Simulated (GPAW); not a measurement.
Crystal: ZrB2.

```xyz
3
Lattice="3.1700 0.0000 0.0000 -1.5850 2.7453 0.0000 0.0000 0.0000 3.5330" Properties=species:S:1:pos:R:3 pbc="T T T"
Zr    0.0000    0.0000    0.0000
B     1.5850    0.9151    1.7665
B     0.0000    1.8302    1.7665
```

- Program: GPAW 26.7.0
- Task: relaxation of cell and atoms
- Functional: BLYP
- Dispersion: D3(BJ)
- Potentials or basis: PAW data sets generated in the run's folder for this functional
- Cutoff: 800 eV
- Basis: pw
- k mesh: 7 × 7 × 5
- Occupations: fermi-dirac, width 0.05 eV
- Spin: no spin polarisation

At the start: pressure -8.0 GPa; volume 10.25 Å³/atom.

Question: Where does the relaxation end?

Answer: Over 6 steps the energy falls by 9.6 meV/atom and the volume is 9.92 Å³/atom (-3.2 %); space group P6/mmm (No. 191, to 0.05 Å).

The path:
```tsv
step	energy change (eV)	largest force (eV/Å)	pressure (GPa)	volume (Å³)
1	0.0000	0.0000	-8.00	30.75
2	-0.0106	0.0000	-6.36	30.52
3	-0.0282	0.0000	0.50	29.66
4	-0.0283	0.0000	0.26	29.69
5	-0.0288	0.0000	-0.24	29.76
6	-0.0289	0.0000	-0.22	29.76
```

Final structure:
```
Zr B
1.0
     3.12203    0.00000    0.00000
    -1.56101    2.70375    0.00000
     0.00000    0.00000    3.52547
Zr B
1 2
Direct
  0.00000 0.00000 0.00000
  0.66667 0.33333 0.50000
  0.33333 0.66667 0.50000
```

Caveat: the real-space grid changes only in steps as the cell moves; pairwise dispersion overbinds metals, which lowers pressure and volume.

The BLYP+D3(BJ) cell relaxation behind this (3 atoms in its input) needed 81 s on one thread of Arm Neoverse V1. The host was shared, so the time is rough.
